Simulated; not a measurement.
Band structure of RbLaS2

```
CELL_PARAMETERS angstrom
2.14800 1.24015 7.64333
-2.14800 1.24015 7.64333
0.00000 -2.48030 7.64333
ATOMIC_POSITIONS crystal
Rb 0.00000 0.00000 0.00000
La 0.50000 0.50000 0.50000
S 0.23370 0.23370 0.23370
S 0.76630 0.76630 0.76630
```

Atom numbers follow the list: Rb1, La2, S3, S4.

The structure is an experimental refinement, used without relaxation.

No spin–orbit coupling, which matters for the heavy atoms here.

These are results of an electronic-structure code, DFT, PBE, all-electron LAPW, scalar-relativistic, not measurements.

The runs use a Γ-centred 7×7×7 k mesh, Fermi–Dirac smearing of 0.01 eV, basis error target 0.5 meV/atom, no spin polarisation.

Points in fractions of the reciprocal vectors of this cell: Γ (0, 0, 0), T (0.5, 0.5, 0.5), H2 (0.816, 0.184, 0.5), H0 (0.5, -0.184, 0.184), L (0.5, 0, 0), S0 (0.342, -0.342, 0), S2 (0.658, 0, 0.342), F (0.5, 0, 0.5). The path joins them by straight lines in the order Γ–T–H2–H0–L–Γ–S0–S2–F; legs that retrace an earlier one aren't tabulated. Energies are in eV from the top of the valence band.

Problem. Metal or insulator at this level of theory?

Solution. An insulator or semiconductor: gap 2.62 eV, indirect from Γ to F (0.5, 0, 0.5).

Problem. Tabulate bands 38 to 45, counted from the lowest band of the run, along the path.

Solution. 
```
k (1/Å)  point  band 38  band 39  band 40  band 41  band 42  band 43  band 44  band 45
   0.00      Γ    -1.35    -1.35    -0.18     0.00     0.00     3.63     3.80     3.80
   0.10           -1.34    -1.34    -0.27    -0.01    -0.01     3.60     3.81     3.81
   0.21           -1.32    -1.32    -0.48    -0.05    -0.05     3.56     3.82     3.82
   0.31           -1.31    -1.31    -0.73    -0.08    -0.08     3.54     3.82     3.82
   0.41      T    -1.30    -1.30    -0.85    -0.10    -0.10     3.53     3.82     3.82
   0.64           -1.56    -1.24    -0.44    -0.35    -0.17     3.28     3.72     3.80
   0.87           -1.51    -1.17    -0.63    -0.49    -0.11     3.17     3.47     3.76
   1.10           -1.37    -1.06    -0.78    -0.71    -0.28     3.29     3.33     3.72
   1.33     H2    -1.37    -1.14    -0.79    -0.77    -0.36     3.36     3.54     3.61
   1.41           -1.35    -1.15    -0.80    -0.76    -0.35     3.36     3.56     3.60
   1.48           -1.33    -1.15    -0.80    -0.76    -0.35     3.37     3.57     3.59
   1.55           -1.35    -1.15    -0.80    -0.76    -0.35     3.36     3.56     3.60
   1.62     H0    -1.37    -1.14    -0.79    -0.77    -0.36     3.36     3.54     3.61
   1.76           -1.42    -1.03    -0.80    -0.79    -0.32     3.40     3.57     3.60
   1.89           -1.38    -0.85    -0.81    -0.72    -0.36     3.31     3.63     3.63
   2.03           -1.24    -0.88    -0.87    -0.49    -0.43     3.18     3.64     3.68
   2.16      L    -1.07    -0.98    -0.89    -0.58    -0.31     3.10     3.65     3.69
   2.38           -1.34    -1.08    -0.80    -0.37    -0.31     3.12     3.68     3.69
   2.59           -1.34    -1.15    -0.95    -0.24    -0.13     3.22     3.71     3.74
   2.80           -1.35    -1.28    -0.40    -0.15    -0.09     3.41     3.75     3.79
   3.02      Γ    -1.35    -1.35    -0.18     0.00     0.00     3.63     3.80     3.80
   3.27           -1.35    -1.26    -0.50    -0.15    -0.14     3.39     3.73     3.81
   3.52           -1.40    -1.29    -0.76    -0.54    -0.14     3.34     3.59     3.77
   3.77           -1.19    -1.09    -0.91    -0.62    -0.24     3.42     3.47     3.70
   4.02     S0    -1.33    -1.15    -0.80    -0.76    -0.35     3.37     3.57     3.59
   4.09           -1.36    -1.15    -0.79    -0.77    -0.35     3.38     3.57     3.59
   4.16           -1.39    -1.15    -0.79    -0.77    -0.35     3.38     3.56     3.59
   4.23           -1.36    -1.15    -0.79    -0.77    -0.35     3.38     3.57     3.59
   4.30     S2    -1.33    -1.15    -0.80    -0.76    -0.35     3.37     3.57     3.59
   4.41           -1.19    -1.00    -0.90    -0.67    -0.36     3.20     3.60     3.61
   4.53           -1.19    -1.00    -0.68    -0.62    -0.32     2.94     3.64     3.65
   4.64           -1.17    -1.05    -0.72    -0.32    -0.27     2.72     3.66     3.68
   4.76      F    -1.16    -1.07    -0.74    -0.25    -0.20     2.62     3.66     3.70
```

Run time: the run behind this (4 atoms in its input) took 70 s (wall time) on one thread (processor not recorded). The program was a development build.
